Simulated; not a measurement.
**H₈PtO₆ — electric field gradients**

The cell is a Materials Project structure (computed, not necessarily an observed phase), taken as it stands.

Space group Cc (No. 9); a = 8.4135, b = 7.4026, c = 7.3123 Å, β = 94.49°.

| site | Wyckoff | site symmetry | x | y | z |
| --- | --- | --- | --- | --- | --- |
| H1 | 4a | 1 | 0.7487 | 0.1226 | 0.1524 |
| H2 | 4a | 1 | 0.3110 | 0.8355 | 0.1607 |
| H3 | 4a | 1 | 0.2561 | 0.1238 | 0.3525 |
| H4 | 4a | 1 | 0.5737 | 0.6832 | 0.2533 |
| H9 | 4a | 1 | 0.6809 | 0.0741 | 0.9077 |
| H10 | 4a | 1 | 0.4499 | 0.0123 | 0.4908 |
| H13 | 4a | 1 | 0.4877 | 0.4584 | 0.0167 |
| H14 | 4a | 1 | 0.5089 | 0.3424 | 0.2874 |
| Pt | 4a | 1 | 0.2510 | 0.7531 | 0.4957 |
| O19 | 4a | 1 | 0.3157 | 0.7196 | 0.2353 |
| O20 | 4a | 1 | 0.6877 | 0.7188 | 0.2593 |
| O23 | 4a | 1 | 0.6644 | 0.0018 | 0.0180 |
| O24 | 4a | 1 | 0.3302 | 0.0146 | 0.4889 |
| O27 | 4a | 1 | 0.4743 | 0.3354 | 0.0736 |
| O28 | 4a | 1 | 0.5281 | 0.3444 | 0.4268 |

One atom of each set is listed; the run and its k-mesh use a cell of 30 atoms with edges of 5.60, 5.60, 7.31 Å.

The numbers come from a DFT calculation (r2SCAN, plane waves and PAW, scalar-relativistic, 500 eV cutoff, Γ-centred 4×4×3 k-points, Fermi–Dirac smearing 0.02 eV).

Conventions: |V_zz| ≥ |V_yy| ≥ |V_xx|, η = (V_xx − V_yy)/V_zz, C_Q = eQV_zz/h. ν_Q = 3|C_Q|/[2I(2I − 1)].

H-2: I = 1, Q = 2.858 mb; ¹⁷O: I = 5/2, Q = -25.58 mb. Q values from Pyykkö, Mol. Phys. 116, 1328 (2018).

```json
{"site": "H1", "atoms": "2", "first shell": "1 O at 1.07 Å; also 1 O at 1.47 Å", "C_Q (MHz)": "0.078", "η": "0.37", "ν_Q (MHz)": "0.118"}
{"site": "H2", "atoms": "2", "first shell": "1 O at 1.02 Å; also 1 O at 1.69 Å", "C_Q (MHz)": "0.162", "η": "0.14", "ν_Q (MHz)": "0.242"}
{"site": "H3", "atoms": "2", "first shell": "1 O at 1.11 Å; also 1 O at 1.39 Å", "C_Q (MHz)": "0.046", "η": "0.31", "ν_Q (MHz)": "0.068"}
{"site": "H4", "atoms": "2", "first shell": "1 O at 0.99 Å; also 1 O at 2.18 Å", "C_Q (MHz)": "0.227", "η": "0.08", "ν_Q (MHz)": "0.340"}
{"site": "H9", "atoms": "2", "first shell": "1 O at 0.99 Å; also 1 O at 1.88 Å", "C_Q (MHz)": "0.234", "η": "0.08", "ν_Q (MHz)": "0.350"}
{"site": "H10", "atoms": "2", "first shell": "1 O at 1.01 Å; also 1 O at 1.80 Å", "C_Q (MHz)": "0.188", "η": "0.07", "ν_Q (MHz)": "0.282"}
{"site": "H13", "atoms": "2", "first shell": "1 O at 1.01 Å; also 1 O at 1.65 Å", "C_Q (MHz)": "0.169", "η": "0.15", "ν_Q (MHz)": "0.253"}
{"site": "H14", "atoms": "2", "first shell": "1 O at 1.02 Å; also 1 O at 1.57 Å", "C_Q (MHz)": "0.151", "η": "0.14", "ν_Q (MHz)": "0.226"}
{"site": "O19", "atoms": "2", "first shell": "2 H at 1.02–1.07 Å, 1 Pt at 2.04 Å", "C_Q (MHz)": "7.87", "η": "0.18", "ν_Q (MHz)": "1.18"}
{"site": "O20", "atoms": "2", "first shell": "2 H at 0.99–1.11 Å, 1 Pt at 2.05 Å; also 1 H at 1.88 Å", "C_Q (MHz)": "7.66", "η": "0.37", "ν_Q (MHz)": "1.15"}
{"site": "O23", "atoms": "2", "first shell": "1 H at 0.99 Å, 1 Pt at 2.03 Å; also 2 H at 1.47–1.80 Å", "C_Q (MHz)": "7.30", "η": "0.70", "ν_Q (MHz)": "1.10"}
{"site": "O24", "atoms": "2", "first shell": "1 H at 1.01 Å, 1 Pt at 2.05 Å; also 2 H at 1.39–1.69 Å", "C_Q (MHz)": "6.67", "η": "0.59", "ν_Q (MHz)": "1.00"}
{"site": "O27", "atoms": "2", "first shell": "1 H at 1.01 Å, 1 Pt at 2.03 Å; also 1 H at 1.57 Å", "C_Q (MHz)": "7.87", "η": "0.78", "ν_Q (MHz)": "1.18"}
{"site": "O28", "atoms": "2", "first shell": "1 H at 1.02 Å, 1 Pt at 2.02 Å; also 1 H at 1.65 Å", "C_Q (MHz)": "8.03", "η": "0.78", "ν_Q (MHz)": "1.20"}
```

At H1, H2, H3, H4, H9 and H10 and others V_zz points along its bond to O (within 7°) in each case. At O19 and O20 V_zz stands upright on the plane through its three neighbours (within 8°) in each case. At O23 and O24 V_zz stands upright on the plane of its two bonds (within 9°) in each case.

Pt has no stable isotope with a ground-state quadrupole moment in the table, so these sites are left out.

At this cell the r2SCAN pressure is -6 GPa, so with r2SCAN the cell would shrink if it were relaxed. The entry's cell may itself be off. The largest force is 0.6 eV/Å, so the atoms aren't at the calculated equilibrium and relaxing them would move these values. Without spin–orbit coupling the gradients at and beside Pt can be off by some per cent, at some sites by more. The lattice is static: at room temperature water may turn and average the couplings of its hydrogen.

The run took 2.1 min of wall time (2.1 min of CPU time) and 0.96 GiB at its peak, on 1 thread of Arm Neoverse V1 (aarch64; 8 cores open to the job, memory cap 2.5 GiB, no GPU), a shared host with a load of 0.6 a core.
